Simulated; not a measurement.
# Al2O3 (R-3): settings compared

One crystal, Al2O3, is run at these levels: LDA, r2SCAN; tasks: band structure.

All numbers are computed with an electronic-structure code; they aren't measurements. Logs are shortened: lines on timing, memory, paths and dates and some standing lists are left out, and cuts for length are marked.

## (1) The crystal as given

The structure is trigonal, space group R-3 (No. 148). Conventional cell: a = 4.798 Å, b = 4.798 Å, c = 13.388 Å, α = 90.00°, β = 90.00°, γ = 120.00°. Al (site symmetry 3) is surrounded by 6 O at 1.83 to 2.00 Å. Around Al (site symmetry -3) lie 6 O at 1.92 Å. Around Al (site symmetry -3) lie 6 O at 1.91 Å. O (site symmetry 1) is surrounded by 4 Al at 1.83 to 2.00 Å.

Measurements of this composition are mostly on another form, of space group No. 167.

## (2) Band structure, LDA

File input.yaml:

```yaml
crystal:
  lattice:
    - [2.3988000139, 1.3849478338, 4.4627087]
    - [-2.3988000139, 1.3849478338, 4.4627087]
    - [0.0, -2.7698956675, 4.4627087]
  atoms:
    - { symbol: Al, position: [0.69319815, 0.69319815, 0.69319815] }
    - { symbol: Al, position: [0.30680185, 0.30680185, 0.30680185] }
    - { symbol: Al, position: [0.5, 0.5, 0.5] }
    - { symbol: Al, position: [0.0, 0.0, 0.0] }
    - { symbol: O, position: [0.10797252, 0.39603771, 0.72036147] }
    - { symbol: O, position: [0.27963853, 0.89202748, 0.60396229] }
    - { symbol: O, position: [0.60396229, 0.27963853, 0.89202748] }
    - { symbol: O, position: [0.39603771, 0.72036147, 0.10797252] }
    - { symbol: O, position: [0.72036147, 0.10797252, 0.39603771] }
    - { symbol: O, position: [0.89202748, 0.60396229, 0.27963853] }
hamiltonian:
  xc: lda
  pseudopotentials: { kind: paw }
kpoints:
  mp_grid: { grid: [7, 7, 7] }
  band_path:
    path:
      - [[0.0, 0.0, 0.0], [0.5, 0.0, 0.0], [0.5, 0.2308730922, -0.2308730922]]
      - [[0.7691269078, 0.5, 0.2308730922], [0.5, 0.5, 0.5], [0.0, 0.0, 0.0], [0.3654365461, 0.0, -0.3654365461]]
      - [[0.6345634539, 0.3654365461, 0.0], [0.5, 0.5, 0.0], [0.6345634539, 0.6345634539, 0.2308730922], [0.5, 0.5, 0.5]]
      - [[0.5, 0.0, 0.0], [0.7691269078, 0.3654365461, 0.3654365461]]
    npoints: 10
scf:
  occupations: { method: fermi_dirac, width: 0.05 }
  n_extra_bands: 25
output:
  forces: true
  stress: true
  eigenvalues: true
  fatbands: true
  write_density: true
  write_potential: true
  elf: true
  volumetric_format: npy
```

Potentials or basis: built-in PAW.

Launch:

```console
> dft run input.yaml --threads 4 --pin off --max-ram 11264MiB --backend cpu --events-out ev --progress --plain --runs-dir out
```

What it wrote:

```text
Warning: RAYON_NUM_THREADS=4 ignored (pool sized by the plan → 4); use --threads N
scf.n_extra_bands = 25 over 24 filled bands (N_el = 48.0): the run solves 49 bands
Engine: dft, aarch64-unknown-linux-gnu
Pseudopotentials: kind: paw
Pseudopotential: Al, paw, valence charge 3, recommended cutoff 420 eV (normal), Al.paw
Pseudopotential: O, paw, valence charge 6, recommended cutoff 420 eV (normal), O.paw
Functional definition: SPW92
  exchange = slater_x
  correlation = pw_c
Crystal: 10 atoms, lattice volume = 88.956 Å³
Basis set: ecut = 420 eV, 1725 PW (Γ)
Bands: 49, of which v1, the nominal top of the filled ones, is band 24 counted from 1 (23 counted from 0)
Symmetry: 6 space group operations
Space group: R-3 (ITA 148), of the structure as read, at distance tolerance 4.5e-5 Å
k-points: 60 of 343
Non-local potential: Al, projectors of the file, l = 0: 2, l = 1: 2, l = 2: 1
Non-local potential: O, projectors of the file, l = 0: 2, l = 1: 2, l = 2: 1
PAW form: soft (Blöchl's): semilocal exchange-correlation on the pseudo side does not see the compensation charge
PAW frozen core: Al, regenerated for the run's functional, and the local potential with it (the file was generated under x = pbe(κ = 0.804, μ = 0.2195149727645171), c = pbe(β = 0.06672455060314922))
PAW frozen core: O, regenerated for the run's functional, and the local potential with it (the file was generated under x = pbe(κ = 0.804, μ = 0.2195149727645171), c = pbe(β = 0.06672455060314922))
PAW one-centre angular grid: Al, 110 points (default); XC on 64 Gauss nodes
PAW one-centre angular grid: O, 110 points (default); XC on 64 Gauss nodes
Initial density: superposition of atomic densities (neutral atoms: chi_scale 0, normalization atom), corrected by the library's trained network
Initial wavefunctions: pseudopotential atomic-orbital guess
Functional: x = slater, c = lda
SCF iter   1: F=—  HF=-5399.083935 eV  |F-HF|=—  |Δ(HF+E_count)|=         —  Δρ=1.65e-2  dr2=2.10e-1  ethr=1.77e-3  ⟨swp⟩=6.0  Hψ=14546  notcnv=0  defer=453
preconditioner: auto → Resta (q_TF=auto, 2.462 Å⁻¹)  ε∞=2.8  [insulator: Δε(μ)=5.832 eV  Ē_g=20.330 eV  σ=0.050 eV  W_gap=1.00  n_scr=20 (ndim 8)  ℏωp=27.3 eV  f_vac=0.004  D(μ)=0.00/eV (n_scr^D=0)  ε∞_Penn≈2.8]
SCF iter   2: F=—  HF=-5399.028729 eV  |F-HF|=—  |Δ(HF+E_count)|=   5.52e-2  Δρ=6.83e-3  dr2=4.05e-2  ethr=4.38e-4  ⟨swp⟩=2.0  Hψ=3789  notcnv=0  defer=1129
SCF iter   3: F=—  HF=-5399.017106 eV  |F-HF|=—  |Δ(HF+E_count)|=   1.16e-2  Δρ=1.24e-3  dr2=6.86e-4  ethr=8.43e-5  ⟨swp⟩=2.0  Hψ=3262  notcnv=0  defer=1129
SCF iter   4: F=—  HF=-5399.016895 eV  |F-HF|=—  |Δ(HF+E_count)|=   2.12e-4  Δρ=3.66e-4  dr2=9.13e-5  ethr=1.43e-6  ⟨swp⟩=2.0  Hψ=3108  notcnv=0  defer=1129
SCF iter   5: F=—  HF=-5399.016865 eV  |F-HF|=—  |Δ(HF+E_count)|=   2.99e-5  Δρ=5.43e-5  dr2=1.69e-6  ethr=1.90e-7  ⟨swp⟩=2.0  Hψ=2890  notcnv=0  defer=1129
SCF iter   6: F=-5399.016865 eV  HF=-5399.016865 eV  |F-HF|=1.37e-8  |Δ(HF+E_count)|=   8.18e-8  Δρ=8.20e-6  dr2=5.16e-8  ethr=2.08e-10  ⟨swp⟩=17.0  Hψ=24120  notcnv=0
SCF 1 converged in 6 iterations: F = -5399.016865 eV  dr2 = 5.16e-8
NSCF: frozen V_eff on 94 k-points
SCF converged after 6 iterations
Free energy (F): -5399.016865 eV
Harris-Foulkes:  -5399.016865 eV  (|F-HF|=1.37e-8)
Internal energy: -5399.016865 eV  (E = F + TS)
E sigma→0 (E₀):  -5399.016865 eV
Fermi energy:    9.714355 eV
--- Per-component energies (eV) ---
  E_band       = 18.910279
  E_kinetic    = 1175.925293
  E_local      = -2143.638940  (includes V_loc(G=0)·N_el)
  E_nonlocal   = 338.599013
  E_hartree    = 790.544098
  E_xc         = -603.819391
  E_vxc        = -691.647050  (∫ρ·V_xc dr)
  E_paw        = -2660.076514  (= ΣΔE_a)
  E_vpaw       = -241.427278  (= ΣTr[D̂ρ^β])
  E_aug_tail   = 0.015453  (compensation charges beyond the density's cutoff)
  E_ewald      = -2297.370271
  E_core_change = 0.804395  (= ΣΔE_core)
  E_smearing   = -0.000000  (= −TS)
  E_closure    = 0.000000  (closes the sum)
  Σ components = -5399.016865   (vs F -5399.016865, Δ=0.00e0)
--- Forces (eV/Å), atoms counted from 1 ---
  atom   1  Al    -0.00000000     0.00000000     0.01365921
  atom   2  Al     0.00000000    -0.00000000    -0.01365921
  atom   3  Al     0.00000000     0.00000000     0.00000000
  atom   4  Al     0.00000000     0.00000000     0.00000000
  atom   5  O      0.03478849     0.03836868    -0.04766753
  atom   6  O      0.05062249    -0.01094338     0.04766753
  atom   7  O     -0.01583401     0.04931205     0.04766753
  atom   8  O      0.01583401    -0.04931205    -0.04766753
  atom   9  O     -0.05062249     0.01094338    -0.04766753
  atom  10  O     -0.03478849    -0.03836868     0.04766753
  max |Σ_I F_I| component: 2.78e-17 eV/Å
--- Stress (GPa, compression-positive) ---
       -4.061034       0.000000      -0.000000
       -0.000000      -4.061034       0.000000
       -0.000000       0.000000      -3.552718
  P = ⅓ Tr σ = -3.8916 GPa (-38.916 kbar)
--- Band table (eV; the first three rows and the last of 60) ---
  k-point 0: bands = ["-12.3651", "-9.8916", "-9.5345", "-9.5345", "-9.5210", "-9.5210", "-0.0583", "1.0722", "1.4868", "1.4868", "1.7698", "2.1032", "2.1032", "3.5175", "3.7906", "5.2212", "5.2212", "5.6298", "5.6298", "5.8459", "5.8459", "6.5788", "6.6082", "6.6082", "12.6076", "15.4755", "17.2803", "18.1240", "18.1496", "18.1496", "18.8093", "19.1745", "19.1745", "19.5805", "20.3762", "20.8069", "20.8069", "20.9429", "20.9429", "22.3910", "22.6054", "23.1827", "23.4165", "23.4165", "24.5982", "24.5982", "26.7724", "27.1234", "27.1234"]
  k-point 1: bands = ["-12.2615", "-9.9324", "-9.7358", "-9.6831", "-9.4377", "-9.4000", "0.0046", "0.9344", "1.2873", "1.4376", "1.9689", "2.3033", "2.4586", "3.7865", "4.1272", "4.9075", "5.0773", "5.5002", "5.6320", "5.6783", "5.7335", "6.3441", "6.5714", "6.6121", "13.0600", "15.7836", "16.8713", "17.6967", "17.9741", "18.2461", "18.6699", "19.1070", "19.4284", "19.7389", "20.1395", "20.7424", "20.7846", "20.8976", "21.2299", "22.1059", "22.4754", "22.8216", "23.6175", "23.8805", "23.9817", "24.7520", "26.1019", "26.4178", "27.1154"]
  k-point 2: bands = ["-11.9639", "-10.3164", "-9.8233", "-9.7497", "-9.4329", "-9.3496", "0.1600", "0.6351", "1.3908", "1.5688", "1.9143", "2.9635", "3.1748", "4.1372", "4.4153", "4.4962", "4.7445", "4.9886", "5.3153", "5.5936", "5.7430", "6.0787", "6.4826", "6.5399", "14.0728", "16.2704", "16.3589", "17.0296", "17.5435", "18.0635", "18.5265", "18.7780", "19.2435", "19.7380", "20.1107", "20.6391", "20.7498", "21.1643", "21.5840", "21.7460", "22.2063", "22.7165", "23.2069", "23.8061", "24.2735", "25.1124", "25.4036", "25.9619", "27.1668"]
  k-point 59: bands = ["-11.8628", "-10.5331", "-9.8258", "-9.7492", "-9.3995", "-9.3558", "0.5641", "1.1133", "1.8005", "2.0327", "2.3811", "2.4927", "2.9778", "3.5901", "3.8716", "4.2987", "4.5666", "4.8352", "5.2885", "5.3648", "5.6509", "5.7446", "6.3545", "6.5059", "15.0116", "15.2105", "16.9712", "17.6594", "18.2189", "18.5344", "18.6857", "18.8926", "19.3541", "19.4541", "19.6287", "20.7610", "20.8247", "21.1842", "21.2713", "21.9252", "22.4490", "22.6795", "22.8636", "23.3497", "23.4409", "24.1029", "26.4986", "26.5522", "27.5320"]
```

Wall time 16 s (4 threads of Arm Neoverse N1, shared host); peak memory 0.55 GiB.

Results:

```
Free energy             : -5399.0169 eV
Pressure                : -3.9 GPa
Largest force           : 0.070 eV/Å
Band gap on the k mesh  : 5.98 eV, indirect (least direct gap 6.00 eV)
Band gap along the path : 5.98 eV, indirect (least direct gap 6.00 eV)
```

Forces in eV/Å, atoms in the order of the input:
```
Al   0.000  0.000  0.014
Al   0.000  0.000 -0.014
Al   0.000  0.000  0.000
Al   0.000  0.000  0.000
O    0.035  0.038 -0.048
O    0.051 -0.011  0.048
O   -0.016  0.049  0.048
O    0.016 -0.049 -0.048
O   -0.051  0.011 -0.048
O   -0.035 -0.038  0.048
```

Levels at the corners of the path, in eV from the valence-band top:
```csv
point,band 22,band 23,band 24,band 25,band 26,band 27
Γ,-0.05,-0.02,-0.02,5.98,8.84,10.65
L,-0.90,-0.23,-0.23,8.96,9.10,9.32
B1,-0.80,-0.53,-0.31,9.01,9.29,9.67
B,-0.80,-0.53,-0.31,9.01,9.29,9.67
Z,-0.82,-0.07,-0.07,8.18,8.21,10.34
Γ,-0.05,-0.02,-0.02,5.98,8.84,10.65
X,-0.73,-0.45,-0.32,8.78,9.29,9.57
Q,-0.73,-0.45,-0.32,8.78,9.29,9.57
F,-0.78,-0.45,-0.40,9.15,9.16,9.80
P1,-0.76,-0.62,-0.33,9.31,9.32,9.70
Z,-0.82,-0.07,-0.07,8.18,8.21,10.34
L,-0.90,-0.23,-0.23,8.96,9.10,9.32
P,-0.76,-0.62,-0.33,9.31,9.32,9.70
```

Caveat: the pressure holds a Pulay correction of +1.1 GPa for the finite cutoff; the PAW data sets come from PBE, with cores solved anew for the run's functional, which leaves a small shift of forces and pressure.

## (3) Band structure, r2SCAN

Edit input.yaml of step 2 so:

```diff
@@ -17,3 +17,3 @@
 hamiltonian:
-  xc: lda
+  xc: r2scan
   pseudopotentials: { kind: paw }
@@ -35,3 +35,3 @@
   eigenvalues: true
-  fatbands: true
+  fatbands: false
   write_density: true
```

Potentials or basis: built-in PAW.

Launch:

```console
> dft run input.yaml --threads 4 --pin off --max-ram 11264MiB --backend cpu --events-out ev --progress --plain --runs-dir out
```

It took 26 s on 4 threads of Arm Neoverse N1, shared host; peak memory 0.8 GiB.

Results (log left out):

```yaml
Free_energy: -5589.8388 eV
Pressure: 0.8 GPa
Largest_force: 0.043 eV/Å
Band_gap_on_the_k_mesh: 6.94 eV, indirect (least direct gap 6.95 eV)
Band_gap_along_the_path: 6.93 eV, indirect (least direct gap 6.95 eV)
```

Forces on the atoms (eV/Å):
```
Al   0.000  0.000  0.017
Al   0.000  0.000 -0.017
Al   0.000  0.000  0.000
Al   0.000  0.000  0.000
O   -0.020 -0.022  0.031
O   -0.029  0.006 -0.031
O    0.010 -0.028 -0.031
O   -0.010  0.028  0.031
O    0.029 -0.006  0.031
O    0.020  0.022 -0.031
```

Stress tensor (GPa, compression positive):
```
0.76 0.00 0.00
0.00 0.76 0.00
0.00 0.00 0.85
```

Levels at the corners of the path, in eV from the valence-band top:
```
point  band 21  band 22  band 23  band 24  band 25  band 26  band 27  band 28
    Γ    -0.81    -0.05    -0.03    -0.03     6.93     9.99    12.00    12.66
    L    -1.01    -0.90    -0.24    -0.24    10.03    10.15    10.52    10.77
   B1    -0.88    -0.80    -0.53    -0.32    10.14    10.38    10.87    11.31
    B    -0.88    -0.80    -0.53    -0.32    10.14    10.38    10.87    11.31
    Z    -0.84    -0.84    -0.08    -0.08     9.24     9.26    11.71    12.44
    Γ    -0.81    -0.05    -0.03    -0.03     6.93     9.99    12.00    12.66
    X    -0.88    -0.73    -0.46    -0.33     9.89    10.41    10.75    11.21
    Q    -0.88    -0.73    -0.46    -0.33     9.89    10.41    10.75    11.21
    F    -0.89    -0.77    -0.45    -0.41    10.23    10.31    11.04    11.37
   P1    -0.94    -0.76    -0.62    -0.34    10.40    10.43    10.92    11.34
    Z    -0.84    -0.84    -0.08    -0.08     9.24     9.26    11.71    12.44
    L    -1.01    -0.90    -0.24    -0.24    10.03    10.15    10.52    10.77
    P    -0.94    -0.76    -0.62    -0.34    10.40    10.43    10.92    11.34
```

Caveat: the PAW data sets come from PBE, with cores solved anew for the run's functional, which leaves a small shift of forces and pressure. r2SCAN opens gaps a little over a GGA but as a rule still falls short of measured ones.
